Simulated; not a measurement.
**Relaxation of Mo$_{2}$N**

The calculation used DFT r2SCAN, scalar-relativistic, plane waves, PAW. (500 eV cutoff, 18×18×18 k-mesh, Gaussian smearing of 0.10 eV, no spin polarisation)

What was changed: relaxed at -1 GPa.

A cell with an odd number of electrons and no spin polarisation is a metal by construction and may be lower with spin.

Command:

```bash
dft run input.yaml --threads 1 --pin off --max-ram 2560MiB --backend cpu --events-out ev --progress --plain --runs-dir out
```

Input:

```yaml
crystal:
  lattice:
    - [1.444978013, 0.8342584448, 5.0070953727]
    - [-1.444978013, 0.8342584448, 5.0070953727]
    - [0.0, -1.6685168895, 5.0070953727]
  atoms:
    - { symbol: Mo, position: [0.2428328877, 0.2428328877, 0.2428328877] }
    - { symbol: Mo, position: [0.7571671123, 0.7571671123, 0.7571671123] }
    - { symbol: "N", position: [0.0, 0.0, 0.0] }
basis:
  ecutwfc: 500
kpoints:
  mp_grid: { grid: [18, 18, 18] }
hamiltonian:
  xc: r2scan
scf:
  occupations: { method: gaussian, width: 0.1 }
output:
  forces: true
  stress: true
  eigenvalues: true
relax:
  adjacent_minimum: "off"
  f_tol: 0.008
  max_steps: 50
  cell: { stress_tol: 0.08, p_target: -1.0 }
```

F is the free energy. Steps run on the plane waves of an earlier cell, but the last one, and at times one on the way, on a freshly chosen basis, so a repeated geometry can differ a little in energy. The relaxation lowers the enthalpy F + PV at the target pressure, so F itself can rise.

Steps:

| step | F − F(1) (eV) | largest force component (eV/Å) | V (Å³/atom) | P (GPa) |
| --- | --- | --- | --- | --- |
| 1 | 0.0000 | 0.047 | 12.072 | -3.16 |
| 2 | -0.0015 | 0.222 | 11.894 | 1.42 |
| 3 | -0.0032 | 0.015 | 11.995 | -1.09 |
| 4 | -0.0033 | 0.002 | 11.992 | -1.00 |
| 5 | -0.0032 | 0.002 | 11.992 | -1.00 |

Relaxed structure:

```yaml
crystal:
  lattice:
    - [1.44182, 0.83244, 4.99560]
    - [-1.44182, 0.83244, 4.99560]
    - [0.00000, -1.66487, 4.99560]
  atoms:
    - { symbol: Mo, position: [0.24286, 0.24286, 0.24286] }
    - { symbol: Mo, position: [0.75714, 0.75714, 0.75714] }
    - { symbol: N, position: [0.00000, 0.00000, 0.00000] }
```

Symmetry: R-3m, No. 166, trigonal system. Conventional cell: a = 2.884 Å, b = 2.884 Å, c = 14.987 Å, α = 90.00°, β = 90.00°, γ = 120.00°. Around Mo (site symmetry 3m) lie 3 N at 2.15 Å. N (site symmetry -3m) is surrounded by 6 Mo at 2.15 Å.

The run converged. Time: 3.8 min on 1 thread of Intel(R) Xeon(R) Platinum 8488C (Sapphire Rapids), on a shared host, peak memory 0.89 GiB.